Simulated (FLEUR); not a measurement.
TiAs:

```
CELL_PARAMETERS angstrom
3.68019 0.00000 0.00000
-1.84009 3.18714 0.00000
0.00000 0.00000 6.02367
ATOMIC_POSITIONS crystal
As 0.33333 0.66667 0.25000
As 0.66667 0.33333 0.75000
Ti 0.00000 0.00000 0.00000
Ti 0.00000 0.00000 0.50000
```

The cell is a database's computed one.

* Program: FLEUR MaX-R8.1 (later development tree)
* Task: single point
* Functional: PBEsol
* Potentials or basis: all-electron
* Basis: FLAPW
* Kmax: 4.43 1/bohr
* k mesh: 8 × 8 × 5
* Occupations: fermi-dirac, width 0.05 eV
* Spin: no spin polarisation
* Gmax: 13.7 1/bohr
* Muffin-tin radii: As 2.21, Ti 2.21 bohr
* lmax: As 9, Ti 9
* lnonsphr: As 9, Ti 9
* Local orbitals a species: As 6, Ti 5
* Max iterations: 60
* Mixing factor: 0.05
* Mixer: Anderson
* Mixer history: 15

On this cell: largest force under 0.003 eV/Å; band gap on the k mesh none (metal or under the smearing width).

The same run follows on a disturbed copy (atoms moved at random, drawn with an rms of 0.05 Å):

```
As Ti
1.0
     3.68019    0.00000    0.00000
    -1.84009    3.18714    0.00000
     0.00000    0.00000    6.02367
As Ti
2 2
Direct
  0.34565 0.66954 0.24646
  0.68048 0.34792 0.75320
  0.99126 0.99308 0.99752
  0.00378 0.00674 0.48263
```

What does the disturbed cell give?

The energy (extrapolated to zero smearing) moves by +20.0 meV/atom; largest force 0.952 eV/Å; band gap on the k mesh none (metal or under the smearing width).

Forces in eV/Å, atoms in the order of the input:
```
As  -0.426 -0.051 -0.179
As  -0.186 -0.390 -0.630
Ti   0.406  0.463 -0.121
Ti   0.206 -0.022  0.929
```

Time and hardware: one of the runs behind this, the PBEsol single point (4 atoms in its input), took 3.4 min of wall time on one thread of Arm Neoverse V2. The command was `inpgen -f crystal.txt -profile fastHighL; fleur_MPI`. The host was shared with other jobs, which can slow a run.
